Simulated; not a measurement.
**NiH under changes of volume**

One of the cells (6.216 Å³/atom); the others are scaled copies at fixed shape and fractional positions:

```
Ni H
1.0
     0.00000    1.83867    1.83867
     1.83867    0.00000    1.83867
     1.83867    1.83867    0.00000
Ni H
1 1
Cartesian
  0.0000 0.0000 0.0000
  1.8387 1.8387 1.8387
```

The cell comes from a database or a generator and needn't be the stable form of this composition.

- Program: an electronic-structure code
- Functional: PBEsol-PBE
- Potentials or basis: all-electron LAPW, relativistic spinors
- Cutoff: 353 eV (chosen from the basis error)
- Basis error allowed: 0.0005 eV/atom
- k mesh: 9 × 9 × 9
- Occupations: fermi-dirac, width 0.15 eV
- Spin: spin-orbit coupling, no magnetisation

```tsv
volume (Å³/atom)	energy over the lowest point (meV/atom)	pressure (GPa)
5.843	10.29	13.0
5.967	3.05	7.3
6.092	0.00	2.2
6.216	?	?
6.340	4.77	-6.5
6.465	11.83	-10.1
6.589	21.58	-13.4
```

Problem. What does the run at 6.216 Å³/atom give?

Solution. Energy over the lowest point 0.70 meV/atom; pressure -2.4 GPa.

Worked out: A Birch-Murnaghan fit of order 3 (a polynomial in V^(-2/3)) to the other rows has its minimum at 6.13 Å³/atom with B0 = V·E''(V) = 230 GPa and B' = 4.5. It gives 0.71 meV/atom at 6.216 Å³/atom, against the run's 0.70, and -dE/dV = -3.2 GPa, against -2.4.

Energies are extrapolated to zero smearing.

Caveats: the k mesh is thin for a metal, which can move the energy by tens of meV per atom.

Timing: 7 timed runs behind this (PBEsol-PBE single point with spin-orbit coupling; inputs of 2 atoms) took 26 to 28 s of wall time each (median 26 s), on 2 threads of Arm Neoverse N1. Launch command: `dft run input.yaml --threads 2 --pin off --max-ram 6144MiB --backend cpu --events-out ev --progress --plain --runs-dir out`. The hosts were shared with other jobs. The program was a development build.
